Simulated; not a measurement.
**CuPd: the effect of functional**

CuPd:

```
Pd Cu
1.0
     1.36355    0.78724    4.24690
    -1.36355    0.78724    4.24690
     0.00000   -1.57449    4.24690
Pd Cu
1 1
Direct
  0.50000 0.50000 0.50000
  0.00000 0.00000 0.00000
```

The cell comes from a database or a generator and needn't be the stable form of this composition.

The cell isn't the ideal one: volume scaled by 1.02.

Alike in all runs:

```yaml
Program: an electronic-structure code
Task: single point
Potentials_or_basis: all-electron LAPW, scalar-relativistic
Cutoff: 282 eV (chosen from the basis error)
Basis_error_allowed: 0.001 eV/atom
k_mesh: 11 × 11 × 11
Occupations: fermi-dirac, width 0.05 eV
Spin: no spin polarisation
```

Task: One run gave: pressure -3.8 GPa. Which functional did it use?
A. PBEsol
B. LDA
C. r2SCAN

Result: C.

```tsv
functional	pressure (GPa)
LDA	-12.7
PBEsol	-7.1
r2SCAN	-3.8
```

Runs at the PBE level aren't shown here.

Wall-clock times with 2 atoms in the input: LDA single point, 44 s; r2SCAN single point, 60 s; PBEsol single point, 61 s. They ran on one thread of Intel Xeon at 2.7 GHz. This isn't a like-for-like benchmark. The hosts were shared, and the program was a development build.
